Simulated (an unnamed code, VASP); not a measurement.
# BAs in VASP and in the unnamed code

The input INCAR:

```
SYSTEM = BAs
  PREC = Accurate
  ENCUT = 520
  EDIFF = 1E-7
  ISMEAR = 0
  SIGMA = 0.1
  LREAL = .FALSE.
  LASPH = .TRUE.
  NELM = 100
  ALGO = Normal
  ISIF = 2
  LWAVE = .FALSE.
  LCHARG = .FALSE.
  GGA = PE
  NBANDS = 11
```

KPOINTS

```
regular mesh
0
G
  14 14 14
  0 0 0
```

The input POSCAR:

```
BAs
1.0
    0.0000000000      2.5005741623      2.5005741623
    2.5005741623      0.0000000000      2.5005741623
    2.5005741623      2.5005741623      0.0000000000
B As
1 1
Direct
    0.5000000000      0.5000000000      0.5000000000
    0.0000000000      0.0000000000      0.0000000000
```

Input for the unnamed code:

```yaml
crystal:
  lattice:
    - [0.0, 2.5005741623, 2.5005741623]
    - [2.5005741623, 0.0, 2.5005741623]
    - [2.5005741623, 2.5005741623, 0.0]
  atoms:
    - { symbol: B, position: [0.5, 0.5, 0.5] }
    - { symbol: As, position: [0.0, 0.0, 0.0] }
basis:
  ecutwfc: 420
kpoints:
  mp_grid: { grid: [14, 14, 14] }
hamiltonian:
  xc: pbe
scf:
  occupations: { method: gaussian, width: 0.1 }
output:
  forces: true
  stress: true
  eigenvalues: true
```

Alike in both runs: task single point; functional PBE; k mesh 14 × 14 × 14; occupations gaussian, width 0.1 eV; no spin polarisation.

```csv
,VASP,unnamed code
version,VASP 6.6.1,unnamed code
potentials or method,"VASP PAW PBE potentials, release 64 (B, As)","scalar-relativistic, plane waves, PAW"
plane-wave cutoff (eV),520,420
valence electrons in the cell,8,18
```

```csv
,VASP,unnamed code,unnamed code less VASP
gap on the k mesh at the Fermi level (eV),none,none,-
pressure (GPa),-18.4,-18.4,-0.05
```

A gap of «none» marks a metal or a gap that the smearing closes. The functional is the same, so the differences come from potentials, cutoffs and numerics. The two sets of potentials don't hold the same shells in valence.

Caveats: so large a pressure means that the cell lies far from this level's equilibrium, or that cutoff or potentials fall short (VASP).
